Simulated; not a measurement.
## MgTe: comparing deformations

Computed with DFT PBE, scalar-relativistic, plane waves, PAW. The runs took a 420 eV cutoff, a Γ-centred 9×9×4 mesh and Gaussian smearing (0.05 eV). No spin polarisation. Energies are free energies at this smearing, counted from the undisturbed cell; pressure is positive in compression.

Zero of the scan (as given, not relaxed at this level; it stands at 0.5 GPa; this form isn't the usual structure):

```
Mg Te
1.0
     4.21429    0.00000    0.00000
    -2.10715    3.64969    0.00000
     0.00000    0.00000    6.86211
Mg Te
2 2
Cartesian
  0.0000 0.0000 3.4311
  0.0000 0.0000 0.0000
  0.0000 2.4331 1.7155
  2.1071 1.2166 5.1466
```

The cell is strained by ε times a Voigt pattern (xx, yy, zz, yz, xz, xy; engineering shear) with fractional coordinates fixed. τ = (1/V0) dE/dε comes from the stress tensor. Of each scan, only the three points used here are listed.

```
           pattern        ε  τ (GPa)
(1, 1, 0, 0, 0, 0)  -0.0150    -4.78
(1, 1, 0, 0, 0, 0)   0.0000    -1.12
(1, 1, 0, 0, 0, 0)   0.0150     2.17
(0, 0, 1, 0, 0, 0)  -0.0150    -1.94
(0, 0, 1, 0, 0, 0)   0.0000    -0.49
(0, 0, 1, 0, 0, 0)   0.0150     0.87
(0, 0, 0, 0, 0, 1)  -0.0100   -0.217
(0, 0, 0, 0, 0, 1)   0.0000    0.000
(0, 0, 0, 0, 0, 1)   0.0050    0.109
```

Task: Which constants do the scans give, and which deformation costs least for the same size of strain tensor?

Result: The slope dτ/dε at zero (parabola through three points) is pᵀCp: (1, 1, 0, 0, 0, 0) gives C11 + C22 + 2 C12 = 232 GPa; (0, 0, 1, 0, 0, 0) gives C33 = 94 GPa; (0, 0, 0, 0, 0, 1) gives C66 = 21.7 GPa. The size of the strain tensor, ε:ε, is ε² times 2.0, 1.0, 0.5. Per unit of it the stiffnesses are 116, 94, 43.5 GPa, so (0, 0, 0, 0, 0, 1) is the softest of these: at ε:ε = (1 %)² the quadratic term costs 0.36 meV/atom against 0.95 for the stiffest. These are clamped-ion values. The starting stress shifts them by about its own size.

Timing: 29 of the runs behind this (PBE single point; inputs of 4 atoms) took 2.9 to 11 s of wall time each (median 3.3 s), on one thread (processor not recorded). Launch command: `dft run input.yaml --threads 1 --pin off --max-ram 1228MiB --backend cpu --events-out ev --progress --plain --runs-dir out`. The program was a development build.
